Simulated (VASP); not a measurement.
Wanted: the native input for a VASP 6.6.1 run.

```yaml
Task: single point
Functional: PBEsol
Potentials_or_basis: VASP PAW PBE potentials, release 64 (Ni, H)
Cutoff: 520 eV
k_mesh: 22 × 22 × 22
Occupations: gaussian, width 0.15 eV
Spin: no spin polarisation
Dipole_correction: no
Further_INCAR_settings: ALGO = Normal; EDIFF = 1e-06; NBANDS = 12
```

The structure of NiH lies in POSCAR:

```
NiH
1.0
    0.0000000000      1.7927044646      1.8386712457
    1.7927044646      0.0000000000      1.8386712457
    1.7927044646      1.7927044646      0.0000000000
Ni H
1 1
Direct
    0.0000000000      0.0000000000      0.0000000000
    0.5000000000      0.5000000000      0.5000000000
```

The cell comes from a database or a generator and needn't be the stable form of this composition.

The cell isn't the ideal one: strain -0.025 along x and y, +0.000 along z, atoms carried along.

One way to write it, as run:

INCAR

```
  PREC = Accurate
  ENCUT = 520
  EDIFF = 1E-6
  ISMEAR = 0
  SIGMA = 0.15
  LREAL = F
  LASPH = T
  NELM = 100
  ALGO = Normal
  ISIF = 2
  LWAVE = F
  LCHARG = T
  GGA = PS
  LELF = T
  LVHAR = T
  NBANDS = 12
```

KPOINTS

```
Automatic mesh
0
Gamma
  22 22 22
```

Potentials or basis: VASP PAW PBE potentials, release 64 (Ni, H).

Launch:

```console
$ cat potpaw_PBE.64/Ni/POTCAR potpaw_PBE.64/H/POTCAR > POTCAR
$ mpirun -np 1 vasp_std > vasp.out
```

It gave:

```
Pressure               : 11.3 GPa
Band gap on the k mesh : none (metal or under the smearing width)
```

Caveat: the PAW data sets were made with another functional, which shifts forces and pressure a little.

Run time: 69 s on 1 thread of Intel(R) Xeon(R) Platinum 8488C (Sapphire Rapids), with other jobs on the host, peak memory 0.24 GiB.
